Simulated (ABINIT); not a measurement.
# Rh: positron lifetime with LDA

The system is Rh.

```
Rh
1.0
     0.00000    1.89785    1.89785
     1.89785    0.00000    1.89785
     1.89785    1.89785    0.00000
Rh
1
Direct
  0.00000 0.00000 0.00000
```

```yaml
Program: ABINIT 10.8.3 (patched build)
Task: positron lifetime
Functional: LDA
Potentials_or_basis: JTH PAW LDA v2.0
Cutoff: 354 eV
k_mesh: 8 × 8 × 8
Occupations: fermi-dirac, width 0.1 eV
Spin: no spin polarisation
Electron-positron_correlation: Boronski-Nieminen GGA
Fine-grid_cutoff: 707.496 eV
```

```
Pressure                                                  : -9.6 GPa
Band gap on the k mesh                                    : none (metal or under the smearing width)
Positron lifetime, one positron a cell                    : 111 ps
Positron lifetime, core in the independent-particle model : 102 ps
Positron lifetime                                         : 102 ps
```

It took 2.4 s on 1 thread of Intel(R) Xeon(R) 6975P-C (Granite Rapids) (shared host), peak memory 0.06 GiB.

Caveat: the PAW basis is incomplete for the positron.
